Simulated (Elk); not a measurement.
W2C: equation of state with PBE

Crystal: W2C.

```xyz
3
Lattice="3.0700 0.0000 0.0000 -1.5350 2.6587 0.0000 0.0000 0.0000 4.6784" Properties=species:S:1:pos:R:3 pbc="T T T"
W     1.5350    0.8862    1.1868
W     0.0000    1.7725    3.4917
C     0.0000    0.0000    0.0000
```

The cell comes from a database or a generator and needn't be the stable form of this composition.

```yaml
Program: Elk 11.2.3 (patched build)
Task: equation of state
Functional: PBE
Potentials_or_basis: APW+lo converged
rgkmax: 10
k_mesh: 10 × 10 × 6
Occupations: fermi-dirac, width 0.05 eV
Spin: no spin polarisation
Muffin-tin_radii: W 2.29, C 1.47 bohr
gmaxvr: 20
lmaxapw: 10
lmaxo: 8
nrmtscf: 1.5
nxlo: 2
lorbcnd: yes
nempty: 8
epspot: 1e-06
epsengy: 1e-05
maxscl: 120
tforce: yes
```

| Quantity | Value |
| --- | --- |
| Equilibrium volume | 12.67 Å³/atom |
| Bulk modulus at fixed shape and positions | 334 GPa |
| Pressure derivative of the bulk modulus | 4.3 |

Energy against volume, from the lowest point:
```
volume (Å³/atom)  energy (meV/atom)
          11.965              44.55
          12.220              17.24
          12.475               2.82
          12.729               0.00
          12.984               7.59
          13.238              24.55
          13.493              49.92
```

All runs of the series together: 12 min on 4 threads of AMD EPYC 7R43 64-Core Processor (Zen 3) (shared host).

Caveat: the cell was scaled at fixed shape and fractional positions, which overstates the stiffness of a crystal with free parameters, most of all of layers and chains. The run has no spin-orbit coupling, so splittings on W are missing.
